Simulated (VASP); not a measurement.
# NbRu under changes of volume

One of the cells (15.514 Å³/atom); the others are scaled copies at fixed shape and fractional positions:

```
Ru Nb
1.0
     3.01987    0.00000    0.00000
     0.00000    3.01987    0.00000
     0.00000    0.00000    3.40238
Ru Nb
1 1
Direct
  0.50000 0.50000 0.50000
  0.00000 0.00000 0.00000
```

| Item | Value |
| --- | --- |
| Program | VASP 6.6.1 |
| Functional | PBE |
| Potentials or basis | VASP PAW PBE potentials, release 64 (Ru_pv, Nb_sv) |
| Cutoff | 520 eV |
| k mesh | 9 × 9 × 8 |
| Occupations | fermi-dirac, width 0.05 eV |
| Spin | no spin polarisation |

```csv
volume (Å³/atom),energy over the lowest point (meV/atom),pressure (GPa)
14.297,154.90,32.8
14.602,?,?
14.906,58.01,18.7
15.514,9.30,7.2
15.818,0.20,2.3
16.123,0.00,-2.2
```

Task: What does the run at 14.602 Å³/atom give?

Result: Energy over the lowest point 99.81 meV/atom; pressure 25.4 GPa.

Worked out: A Birch-Murnaghan fit of order 3 (a polynomial in V^(-2/3)) to the other rows has its minimum at 15.98 Å³/atom with B0 = V·E''(V) = 234 GPa and B' = 4.1 at fixed shape and positions, which overstates the stiffness. It gives 99.74 meV/atom at 14.602 Å³/atom, against the run's 99.81, and -dE/dV = 25.4 GPa, against 25.4.

Energies are extrapolated to zero smearing.

Time and hardware: 6 timed runs behind this (PBE equation of state; inputs of 2 atoms) took 25 to 34 s of wall time each (median 32 s), on one MPI rank of Intel Xeon Platinum 8559C (Emerald Rapids). Launch command: `mpirun -np 1 vasp_std > vasp.out`. The hosts were shared with other jobs.
